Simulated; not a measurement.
# CSO: the effect of functional

The system is CSO.

```
S O C
1.0
     2.60072   -3.62786    0.00000
     2.60072    3.62786    0.00000
    -0.93099    0.00000    4.14162
S O C
1 1 1
Direct
  0.31168 0.31168 0.99850
  0.78374 0.78374 0.43643
  0.58039 0.58039 0.24835
```

The cell comes from a database or a generator and needn't be the stable form of this composition.

Alike in all runs:

```yaml
Program: an electronic-structure code
Task: band structure
Potentials_or_basis: all-electron LAPW, scalar-relativistic
Basis_error_allowed: 0.002 eV/atom
k_mesh: 7 × 7 × 7
Occupations: fermi-dirac, width 0.05 eV
Spin: no spin polarisation
```

```tsv
functional	cutoff	gap on the mesh (eV)	pressure (GPa)	largest force (eV/Å)
PBEsol	786 eV (chosen from the basis error)	?	?	?
LDA	790 eV (chosen from the basis error)	4.78	-2.2	1.40
r2SCAN	786 eV (chosen from the basis error)	5.37	-1.7	1.69
```

Question: What does the run with functional PBEsol give?

Answer: gap on the mesh 4.91 eV; pressure -0.7 GPa; largest force 1.01 eV/Å.

Caveats: forces of over 1 eV/Å show positions far from the minimum, so gaps and moduli don't describe the material at rest.

Wall-clock times with 3 atoms in the input: PBEsol band structure, 2.7 min; LDA band structure, 2.7 min; r2SCAN band structure, 2.8 min. They ran on 2 threads of Arm Neoverse V2. Each time covers all that its run computed. The hosts were shared, and the program was a development build.
